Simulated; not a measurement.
## CaP2Ru2 under changes of volume

One of the cells (16.256 Å³/atom); the others are scaled copies at fixed shape and fractional positions:

```xyz
5
Lattice="-2.0233 2.0233 4.9637 2.0233 -2.0233 4.9637 2.0233 2.0233 -4.9637" Properties=species:S:1:pos:R:3 pbc="T T T"
Ru    2.0233    0.0000    2.4818
Ru    0.0000    2.0233    2.4818
Ca    0.0000    0.0000    0.0000
P     0.0000    0.0000    3.6164
P     0.0000    0.0000    6.3109
```

The cell is a database's computed one.

* Program: an electronic-structure code
* Functional: PBEsol
* Potentials or basis: built-in PAW
* Cutoff: 420 eV (not typed: the program's choice for these potentials)
* k mesh: 9 × 9 × 9
* Occupations: fermi-dirac, width 0.05 eV
* Spin: no spin polarisation

```csv
volume (Å³/atom),energy over the lowest point (meV/atom),pressure (GPa),largest force (eV/Å)
15.281,17.84,8.5,1.088
15.606,4.88,4.3,0.753
15.931,0.00,0.6,0.445
16.256,?,?,?
16.581,11.09,-5.8,0.102
16.906,25.58,-8.4,0.345
17.231,45.17,-10.8,0.569
```

What does the run at 16.256 Å³/atom give?

Energy over the lowest point 2.33 meV/atom; pressure -2.8 GPa; largest force 0.161 eV/Å.

Worked out: A Birch-Murnaghan fit of order 3 (a polynomial in V^(-2/3)) to the other rows has its minimum at 15.98 Å³/atom with B0 = V·E''(V) = 171 GPa and B' = 4.7 at fixed shape and positions, which overstates the stiffness. It gives 2.33 meV/atom at 16.256 Å³/atom, against the run's 2.33, and -dE/dV = -2.8 GPa, against -2.8.

Energies are extrapolated to zero smearing.

Caveats: the PAW data sets come from PBE, with cores solved anew for the run's functional, which leaves a small shift of forces and pressure; forces of over 1 eV/Å show positions far from the minimum, so gaps and moduli don't describe the material at rest (some runs).

Timing: 7 timed runs behind this (PBEsol single point; inputs of 5 atoms) took 5.9 to 9.3 s of wall time each (median 6.5 s), on one thread of Intel Xeon at 2.3 GHz. Launch command: `dft run input.yaml --threads 1 --pin off --max-ram 3584MiB --backend cpu --events-out ev --progress --plain --runs-dir out`. The hosts were shared with other jobs. The program was a development build.
